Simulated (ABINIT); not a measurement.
Runs of ABINIT 10.8.3 (patched build) on ZrS3. It takes space group P2_1/m (No. 11, monoclinic). Conventional cell: a = 5.178 Å, b = 3.652 Å, c = 9.198 Å, α = 90.00°, β = 97.42°, γ = 90.00°. Zr (site symmetry m) has 8 S at 2.61 to 2.74 Å as nearest neighbours. S (site symmetry m) has 1 S at 2.06 Å as nearest neighbours. S (site symmetry m) has 4 Zr at 2.61 to 2.74 Å as nearest neighbours. S (site symmetry m) is surrounded by 1 S at 2.06 Å. The cell comes from a database or a generator and needn't be the stable form of this composition.

```csv
task,cell,k mesh,cell freedom (optcell),cutoff smearing ecutsm (Ha),optimiser (ionmov),force stop (Ha/bohr),mesh quality,gap on the mesh (eV),pressure (GPa),largest force (eV/Å)
band structure,as given,5 × 7 × 3,-,-,-,-,not flagged,1.01,-4.6,0.31
relaxation of cell and atoms,relaxed,4 × 5 × 2,2,0.5,2,0.0002,not flagged,0.88,0.0,0.01
single point,as given,3 × 4 × 2,-,-,-,-,coarse,1.02,-4.5,(a)
single point,as given,6 × 9 × 4,-,-,-,-,not flagged,1.01,-4.6,0.31
```

Alike in all rows: level LDA; potentials or basis JTH PAW LDA v2.0; no spin polarisation; cutoff (eV) 544; smearing fermi-dirac 0.05 eV.

Estimate the missing entries.

(a) 0.34.

Caveats: some runs use coarse meshes; an odd mesh through Γ misses points on the zone boundary, where band edges often lie (some runs).

A k mesh can miss the band edges, and the runs leave out spin-orbit coupling on Zr.

Not every run made on this cell is shown here.

Wall-clock times with 8 atoms in the input: LDA single point (2 runs), 88 s to 17 min each on one thread; LDA cell relaxation, 24 min on 4 MPI ranks; LDA band structure, 25 min on one thread. They ran on various AMD EPYC, Arm Neoverse and Intel Xeon processors. Launch command of the longest: `abinit run.abi > log 2>&1`. Each time covers all that its run computed. The hosts were shared with other jobs, which can slow a run.
